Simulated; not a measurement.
# GeTe: energies, forces and stress near the listed structure

Computed with an electronic-structure code (DFT r2SCAN, scalar-relativistic, plane waves, PAW, unless a step's input says otherwise).

## Step 1: Starting point

It takes space group R3m (No. 160, trigonal). The conventional cell has a = 4.189 Å, b = 4.189 Å, c = 11.037 Å, α = 90.00°, β = 90.00°, γ = 120.00°. Ge (site symmetry 3m) has 3 Te at 2.81 Å as nearest neighbours. Around Te (site symmetry 3m) lie 3 Ge at 2.81 Å.

Structure file:

```
Ge Te
1.0
     2.09449    1.20926    3.67903
    -2.09449    1.20926    3.67903
     0.00000   -2.41851    3.67903
Ge Te
1 1
Cartesian
  0.0000 0.0000 10.9512
  0.0000 0.0000 5.8362
```

The structure comes from the Materials Project (structure only).

## Step 2: Strain and moves within the space group

The change: strain xx, yy, zz, yz, xz, xy = +2.9, +2.9, +1.4, +0.0, +0.0, +0.0 %; atoms moved by 0.10 Å root mean square, at most 0.10 Å.

File input.yaml:

```yaml
crystal:
  lattice:
    - [2.1556526044, 1.2445666114, 3.7312679509]
    - [-2.1556526044, 1.2445666114, 3.7312679509]
    - [0.0, -2.4891332229, 3.7312679509]
  atoms:
    - { symbol: Ge, position: [1.0012835596, 1.0012835596, 1.0012835596] }
    - { symbol: Te, position: [0.5197164404, 0.5197164404, 0.5197164404] }
basis:
  ecutwfc: 500
kpoints:
  mp_grid: { grid: [12, 12, 12] }
hamiltonian:
  xc: r2scan
scf:
  occupations: { method: gaussian, width: 0.02 }
output:
  forces: true
  stress: true
  eigenvalues: true
```

On the command line:

```console
$ dft run input.yaml --threads 1 --pin off --max-ram 3584MiB --backend cpu --events-out ev --progress --plain --runs-dir out
```

What time and memory should one allow on 1 thread of Arm Neoverse V1, shared host?

About 53 s, with a peak of 0.7 GiB.
